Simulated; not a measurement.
## Debugging a calculation of LiBi

Intended: LiBi, PBE, plane waves and PAW. The input:

```yaml
crystal:
  lattice:
    - [3.32059003, 0.0, 0.0]
    - [0.0, 3.32059003, 0.0]
    - [0.0, 0.0, 4.31978816]
  atoms:
    - { symbol: Li, position: [0.5, 0.5, 0.5] }
    - { symbol: Bi, position: [0.0, 0.0, 0.0] }
basis:
  ecutwfc: 420
kpoints:
  mp_grid: { grid: [12, 12, 10] }
hamiltonian:
  xc: pbe
scf:
  occupations: { method: gaussian, width: 0.1 }
  max_iter: 2
  convergence: { accept_max_iter: true }
  initial_density: { chi_scale: 0, normalization: atom }
output:
  forces: true
  stress: true
  eigenvalues: true
```

The program printed (HF is the Harris–Foulkes energy, dr2 the density residual in eV):

```text
Warning: output.stress: scf.convergence.accept_max_iter lets an SCF close with its threshold on dr2 unmet. What such a close leaves in the stress no threshold then bounds, and a free energy that looks settled does not show it. To mend it, remove scf.convergence.accept_max_iter
Pseudopotential: Li, paw, valence charge 3, recommended cutoff 420 eV (normal)
Pseudopotential: Bi, paw, valence charge 15, recommended cutoff 420 eV (normal)
Crystal: 2 atoms, lattice volume = 47.631 Å³
Basis set: ecut = 420 eV, 935 PW (Γ), exchange–correlation on 48×48×60 points (8 copies of the dense FFT grid, shifted against one another)
Bands: 13, of which v1, the nominal top of the filled ones, is band 9 counted from 1 (8 counted from 0)
Symmetry: 16 space group operations
Space group: P4/mmm (ITA 123), of the structure as read, at distance tolerance 3.6e-5 Å
k-points: 168 of 1440
Initial density: superposition of atomic densities
SCF iter   1: HF=-12602.021445 eV  Δρ=1.00e-2  dr2=7.33e-2
SCF iter   2: F=-12601.984540 eV  HF=-12602.000692 eV  Δρ=6.01e-3  dr2=2.72e-2
stopped at the declared iteration budget: scf.max_iter = 2 spent with dr2 = 2.7e-2 eV against the standard gate 1.0e-7 eV (scf.convergence.accept_max_iter; the run is reported unconverged — every observable carries the unconverged density's error)
SCF 1 stopped at its iteration budget after 2 iterations (unconverged): F = -12601.984540 eV  dr2 = 2.72e-2
SCF stopped at the declared iteration budget after 2 iterations (unconverged)
Free energy (F): -12601.984540 eV
E sigma→0 (E₀):  -12601.982858 eV
Entropy (-TS):   -0.003365 eV (-1.683 meV/atom)
Fermi energy:    8.354911 eV
--- Forces (eV/Å), atoms counted from 1 ---
  atom   1  Li     0.00000000     0.00000000     0.00000000
  atom   2  Bi    -0.00000000     0.00000000     0.00000000
--- Stress (GPa, compression-positive) ---
        0.750216       0.000000       0.000000
        0.000000       0.750216       0.000000
        0.000000       0.000000      -0.057905
  P = ⅓ Tr σ = 0.4808 GPa (4.808 kbar)
```

Question: What is the cause?
A. No spin polarisation on a magnet
B. Spin-orbit coupling without non-collinear spin
C. A Hubbard U on a species that isn't in the cell
D. An unconverged density accepted at the iteration limit
E. Fixed occupations on a metal

Answer: D. The numbers come from a density that isn't self-consistent. The cure is a higher limit and no acceptance.

Mended input, as a difference (which also takes the starting density of the reference run):

```diff
 scf:
-  max_iter: 2
-  convergence: { accept_max_iter: true }
-  initial_density: { chi_scale: 0, normalization: atom }
```

The mended run converges, with no gap, a pressure of 0.63 GPa.

Of two timed runs behind this (inputs of 2 atoms; 1 unconverged or failed), the shorter lasted 6.7 s of wall time and the longer 7.7 s, on 2 threads (processor not recorded). The program was a development build.
